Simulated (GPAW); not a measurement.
# CaF2: single point with PBE

CaF2:

```xyz
3
Lattice="3.7496 0.0000 0.0000 0.0000 3.7496 0.0000 0.0000 0.0000 3.0229" Properties=species:S:1:pos:R:3 pbc="T T T"
Ca    0.0000    0.0000    1.5114
F     1.8748    0.0000    0.0000
F     0.0000    1.8748    0.0000
```

The cell comes from a database or a generator and needn't be the stable form of this composition.

```json
{
  "Program": "GPAW 26.7.0",
  "Task": "single point",
  "Functional": "PBE",
  "Potentials or basis": "GPAW PAW data sets (gpaw-data 1.2.1)",
  "Cutoff": "800 eV",
  "Basis": "pw",
  "k mesh": "7 × 7 × 9",
  "Occupations": "gaussian, width 0.02 eV",
  "Spin": "no spin polarisation",
  "Maxiter": "150"
}
```

```yaml
Pressure: -1.3 GPa
Band_gap_on_the_k_mesh: 5.22 eV, indirect (least direct gap 5.76 eV)
```

Levels at points of the mesh, in eV from the valence-band top:
```tsv
k point	band 9	band 10	band 11	band 12	band 13	band 14	band 15	band 16
(0.00, 0.00, 0.00)	-1.39	-1.01	-0.54	-0.54	5.22	6.53	7.62	8.28
```

Wall time 31 s on 1 thread of Arm Neoverse V1 (shared host), peak memory 0.2 GiB.

Caveat: an odd mesh through Γ misses points on the zone boundary, where band edges often lie.
